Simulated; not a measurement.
# BaNbNO₂: what symmetry allows forces and stress to be

```
CELL_PARAMETERS angstrom
4.16900 0.00000 0.00000
0.00000 4.16900 0.00000
0.00000 0.00000 4.15121
ATOMIC_POSITIONS crystal
Ba 0.00000 0.00000 0.00000
Nb 0.50000 0.50000 0.50000
N 0.48934 0.50169 0.00000
O 0.00000 0.50000 0.50000
O 0.50000 0.00000 0.50000
```

Computed with an electronic-structure code, DFT PBEsol, scalar-relativistic, plane waves, PAW.

Cutoff 420 eV; k points 8×8×8 on the computed 5-atom cell (Γ-centred); Gaussian smearing, width 0.10 eV; no spin polarisation.

This distorted cell has space group Pm, with 2 operations.

Problem. Without a calculation: in which directions can each atom feel a force?

Solution. A force must be left unchanged by every operation that keeps its atom in place, so it lies in the space that those operations leave fixed. Atoms that the group maps onto each other feel forces of one size.
```json
{"atom": "Ba1", "site symmetry": "m", "operations at the site": "2", "equivalent to atom": "1", "allowed force (Cartesian)": "in the plane normal to (0.00, 0.00, 1.00)"}
{"atom": "Nb2", "site symmetry": "m", "operations at the site": "2", "equivalent to atom": "2", "allowed force (Cartesian)": "in the plane normal to (0.00, 0.00, 1.00)"}
{"atom": "N3", "site symmetry": "m", "operations at the site": "2", "equivalent to atom": "3", "allowed force (Cartesian)": "in the plane normal to (0.00, 0.00, 1.00)"}
{"atom": "O4", "site symmetry": "m", "operations at the site": "2", "equivalent to atom": "4", "allowed force (Cartesian)": "in the plane normal to (0.00, 0.00, 1.00)"}
{"atom": "O5", "site symmetry": "m", "operations at the site": "2", "equivalent to atom": "5", "allowed force (Cartesian)": "in the plane normal to (0.00, 0.00, 1.00)"}
```

That leaves 10 independent force components of 15, tied by 2 conditions that the forces sum to zero, so 8 remain. A relaxation in this cell that keeps the symmetry moves the atoms in these directions alone.

Problem. And the stress tensor?

Solution. It must be invariant under the point group, which leaves 4 independent components: yz, xz vanish.

Problem. Do the computed values obey this?

Solution. Yes. Forces (eV/Å):
```
Ba1  0.015 -0.003  0.000
Nb2  0.173 -0.032  0.000
N3   0.042 -0.003  0.000
O4  -0.269 -0.006  0.000
O5   0.040  0.044  0.000
```

Stress (GPa, compression positive, xx yy zz yz xz xy): -9.42 -9.49 -9.36 0.00 0.00 0.01. The program imposes the same operations on density, forces and stress, so this confirms the analysis and is no independent test of the calculation.

Timing: the PBEsol single point behind this (5 atoms in its input) took 27 s of wall time on one thread (processor not recorded). The program was a development build.
